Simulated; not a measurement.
The system is NaNiO2.

```
Ni Na O
1.0
     2.66500   -1.43000    0.00000
     2.66500    1.43000    0.00000
    -1.95766    0.00000    5.23600
Ni Na O
1 1 2
Cartesian
  0.0000 0.0000 0.0000
  1.6862 0.0000 2.6180
  3.4469 0.0000 1.0734
  -0.0746 0.0000 4.1626
```

Program: an electronic-structure code. Alike in all runs: task band structure; potentials or basis built-in PAW; spin collinear, ferromagnetic start; cell as given; cutoff (eV) 420; smearing fermi-dirac 0.05 eV.

**Question.** Order these runs on this cell by their pressure, lowest first.
A. level BLYP; k mesh 11 × 11 × 5; mesh quality not flagged
B. level PBEsol; k mesh 9 × 9 × 4; mesh quality not flagged
C. level LDA; k mesh 6 × 6 × 3; mesh quality coarse

**Answer.** C (-13.2 GPa), B (-6.8 GPa), A (4.2 GPa).

Caveats: some runs use coarse meshes; a cell with one magnetic atom can't hold antiferromagnetic order, which such compounds often take; the PAW data sets come from PBE, with cores solved anew for the run's functional, which leaves a small shift of forces and pressure; the potentials were made for another functional, which shifts forces and pressure (some runs).

Not every run made on this cell is shown here.

Wall times with 4 atoms in the input: BLYP band structure, 8.3 s on 2 threads of AMD EPYC 9R45 (Zen 5); LDA band structure, 9.9 s on 2 threads of Arm Neoverse V2; PBEsol band structure, 28 s on one thread of Intel Xeon at 2.3 GHz. Each time covers all that its run computed. The hosts were shared, and the program was a development build.
